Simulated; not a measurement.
## LiH2N: Electrostatic potentials at the Li nuclei

Cell: an entry of the Crystallography Open Database (COD), its atoms then relaxed with PBE in this cell.

Space group I-4 (No. 82); a = 5.0431, c = 10.2262 Å.

| site | Wyckoff | site symmetry | x | y | z |
| --- | --- | --- | --- | --- | --- |
| Li1 | 4f | 2.. | 0.0000 | 0.5000 | 0.9945 |
| Li3 | 2a | -4.. | 0.0000 | 0.0000 | 0.0000 |
| Li4 | 2d | -4.. | 0.5000 | 0.0000 | 0.2500 |
| H5 | 8g | 1 | 0.0907 | 0.1605 | 0.3763 |
| H9 | 8g | 1 | 0.2707 | 0.3797 | 0.3061 |
| N | 8g | 1 | 0.2716 | 0.2523 | 0.3846 |

One atom of each set is listed; the run and its k-mesh use a cell of 16 atoms with edges of 6.23, 6.23, 6.23 Å.

Method: Kohn–Sham DFT, PBE, plane waves and PAW, scalar-relativistic, 420 eV cutoff, Γ-centred 8×8×8 k-points, Fermi–Dirac smearing 0.02 eV.

The potential at a nucleus is that of all electrons and the other nuclei. A higher potential binds the core electrons more strongly, so differences between sites of one element are the initial-state part of core-level shifts.

Problem. Rank the Li sites by the potential at the nucleus, lowest first, and give each against the lowest.
A. Li4: 4 N at 2.20 Å
B. Li3: 4 N at 2.07 Å
C. Li1: 4 N at 2.05–2.23 Å

Solution. B (0.00 V), C (0.24 V), A (0.36 V).

Cost: the run behind this (16 atoms in its input) took 2.6 min (wall time) on one thread of AMD EPYC 7R43 (Zen 3). Launch command: `dft run input.yaml --threads 1 --pin off --max-ram 2560MiB --backend cpu --events-out ev --progress --plain --runs-dir out`. The host was shared, so the time is rough. The program was a development build.
